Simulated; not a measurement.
Computed with an electronic-structure code (plane waves, PAW, 500 eV cutoff): r²SCAN, scalar-relativistic, no spin polarisation, 6×6×10 k-mesh, Gaussian smearing of 0.05 eV; PAW files: the program's generated set soft_2.

A compound LaX3B2 has these computed properties.

```
Space group                                           : P6/mmm (No. 191)
Conventional cell                                     : a = 5.573 Å, b = 5.573 Å, c = 3.096 Å, α = 90.00°, β = 90.00°, γ = 120.00°
Volume                                                : 13.88 Å³/atom
Band gap                                              : zero (metallic)
Density of states at the Fermi level                  : 0.25 states/(eV·atom)
Bader charges                                         : La 1.56; B 0.01; X -0.53 e
f electrons (orthogonalised atomic orbitals)          : La 0.31
Formation energy from the elements (0 K, uncorrected) : -0.70 eV/atom
Bulk modulus (Birch–Murnaghan)                        : 241 GPa
Pressure derivative B0′                               : 5.5
```

Sites: La on 1a, B on 2c, X on 3g.

Problem. Which element is X?
A. Ir
B. Au
C. Os
D. Re

Solution. A. X is Ir, so the compound is LaIr3B2.

The chain of runs began from a cell as deposited in COD, expanded in volume.

For elements this heavy, spin–orbit coupling would shift levels and gaps; it isn't included here.

Wall times with 6 atoms in the input, where recorded: r2SCAN fixed-volume relaxation (5 runs), 19 to 58 s each; r2SCAN single point, 39 s. They ran on 4 threads of Arm Neoverse V1. The times give a sense of scale, and aren't a controlled comparison. The hosts were shared with other jobs. The program was a development build.
